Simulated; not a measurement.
**A sublattice moved along a line in BaAlSiH**

Method: DFT LDA, scalar-relativistic, plane waves, PAW. The runs took a 420 eV cutoff, a Γ-centred 9×9×6 mesh and Gaussian smearing (0.05 eV). Spin–orbit coupling is left out, which matters for the heavy elements here. No spin polarisation. Energies are free energies at this smearing, counted from the undisturbed cell; pressure is positive in compression.

Reference structure (as given, not relaxed at this level; it stands at -3.5 GPa, and it needn't be the usual structure):

```xyz
4
Lattice="4.3342 0.0000 0.0000 -2.1671 3.7536 0.0000 0.0000 0.0000 5.2626" Properties=species:S:1:pos:R:3 pbc="T T T"
Ba   -2.1671    3.7536    0.0023
Al    2.1671    1.2512    2.4484
Si    0.0000    2.5024    2.8539
H     2.1671    1.2512    0.7100
```

Every Al atom is moved by x along the Cartesian unit vector (0.000, 1.000, 0.000); the cell and all other atoms stay fixed.

```
  x (Å)  ΔE (meV/cell) force along x on the moved atoms (eV/Å) pressure (GPa) gap on the mesh (eV)
-0.2000          168.5                                     1.79            -2.9                  0.27
-0.1000           39.7                                     0.82            -3.4                  0.52
 0.0000            0.0                                     0.00            -3.5                  0.66
 0.0500              ?                                        ?            -3.5                  0.61
 0.1500           79.0                                    -1.02            -3.3                  0.33
```

Problem. Give the withheld values.

Solution. ΔE (meV/cell) at x (Å) = 0.0500: 9.2; force along x on the moved atoms (eV/Å) at x (Å) = 0.0500: -0.36.

Cost: 5 of the runs behind this (LDA single point; inputs of 4 atoms) took 11 to 17 s of wall time each (median 16 s), on 1 to 2 threads of Arm Neoverse N1 (where recorded). Some hosts were shared, so the times are rough. The program was a development build.
